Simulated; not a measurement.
Runs of the program on TePt. The structure is trigonal, space group R-3m (No. 166). The conventional cell has a = 3.963 Å, b = 3.963 Å, c = 19.983 Å, α = 90.00°, β = 90.00°, γ = 120.00°. Around Pt (site symmetry 3m) lie 3 Te at 2.59 Å and 3 Pt at 2.72 Å. Te (site symmetry 3m) has 3 Pt at 2.59 Å as nearest neighbours.

```csv
task,level,spin,cell,k mesh,smearing,points for each segment of the path,gap on the mesh (eV),pressure (GPa),relaxed volume (Å³/atom),largest force (eV/Å)
band structure,PBE,off,as given,8 × 8 × 8,fermi-dirac 0.05 eV,14,none,5.0,-,(b)
band structure,LDA,off,as given,8 × 8 × 8,fermi-dirac 0.05 eV,14,none,-2.9,-,0.21
single point,PBE,off,as given,8 × 8 × 8,gaussian 0.011 eV,-,none,5.0,-,0.35
relaxation of cell and atoms,PBE,off,relaxed,8 × 8 × 8,fermi-dirac 0.05 eV,-,none,0.0,(a),0.01
relaxation of cell and atoms,LDA,off,relaxed,8 × 8 × 8,fermi-dirac 0.05 eV,-,-,0.0,21.94,-
band structure,PBE,"SOC, no magnetisation",as given,6 × 6 × 6,fermi-dirac 0.05 eV,14,none,4.9,-,(d)
relaxation of cell and atoms,PBEsol,off,relaxed,8 × 8 × 8,fermi-dirac 0.05 eV,-,-,0.0,22.43,-
band structure,LDA,"SOC, no magnetisation",as given,6 × 6 × 6,fermi-dirac 0.05 eV,14,none,-2.9,-,0.30
band structure,PBEsol,off,as given,8 × 8 × 8,fermi-dirac 0.05 eV,14,none,-0.3,-,(c)
```

Alike in all rows: potentials or basis built-in PAW; cutoff (eV) 420.

**Question.** Fill in the values left out.

**Answer.** (a) 23.90; (b) 0.38; (c) 0.19; (d) 0.33.

Caveats: the PAW data sets come from PBE, with cores solved anew for the run's functional, which leaves a small shift of forces and pressure (some runs); spin-orbit coupling is left out, which moves the levels of the heavy elements (some runs); the plane-wave basis is chosen anew once the cell has moved, so the energies of steps on either side of that aren't comparable (some runs).

A k mesh can miss the band edges, and rows without SOC leave out spin-orbit coupling on Pt, Te.

A gap of «none» marks a metal or a gap under the smearing width.

Run times: 9 timed runs behind this (inputs of 4 atoms) took 3.5 to 98 s of wall time each (median 18 s), on 2 threads of Intel Xeon Platinum 8259CL (Skylake/Cascade Lake) or Intel Xeon Platinum 8488C (Sapphire Rapids). Among them: PBE single point, 3.5 s; PBE band structure, 8.4 s; PBEsol band structure, 11 s; PBE cell relaxation, 25 s; PBEsol cell relaxation, 29 s; LDA band structure with spin-orbit coupling, 98 s. The times give a sense of scale, and aren't a controlled comparison. The hosts were shared with other jobs. The program was a development build.
